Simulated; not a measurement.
## SbTeI: reading a single point

```
CELL_PARAMETERS angstrom
7.66225 0.00000 0.00000
0.41411 6.03779 3.97935
-1.19252 -1.02810 3.97935
ATOMIC_POSITIONS crystal
Sb 0.75337 0.51507 0.61913
Sb 0.24663 0.48493 0.38087
Te 0.09445 0.25352 0.92048
Te 0.90555 0.74648 0.07952
I 0.63647 0.20036 0.21804
I 0.36353 0.79964 0.78196
```

Single point with PBE, no spin polarisation. Cutoff 420 eV, PAW datasets, 3×3×5 (shifted by 0, 0, 0.5 steps) k mesh, gaussian filling (width 0.2669 eV).

**Question.** Describe some of the short contacts.

**Answer.** Sb–Te at 2.86 Å: least valence density 0.40 e/Å³ and ELF 0.69 there, a shared, covalent-like contact. Sb–I at 3.26 Å: least valence density 0.19 e/Å³ and ELF 0.34 there. Both are smooth PAW fields, read partly inside the augmentation spheres.

**Question.** Metal or insulator? Give the gap.

**Answer.** The gap on the k mesh is 1.14 eV; the mesh may miss the band edges, so the true gap of this level can be smaller.

**Question.** Which orbitals make up the band edges?

**Answer.** Within 0.7 eV of the edges, the states project mainly on I p (47 %) and Te p (37 %) below the gap and on Sb p (52 %), Te p (27 %) and I p (12 %) above it.

**Question.** Is the cell too large or too small?

**Answer.** The pressure is 0.6 GPa (compression positive), so with the atoms held at these fractions the cell would first expand.

Origin: a database entry at a rescaled volume. Caveats: an odd or shifted mesh can miss the band edges, so this level's true gap may be smaller; no spin-orbit coupling, which can shift this gap by tenths of an eV; wide smearing.

Timing: the run behind this (6 atoms in its input) took 40 s on one thread (processor not recorded). The program was a development build.
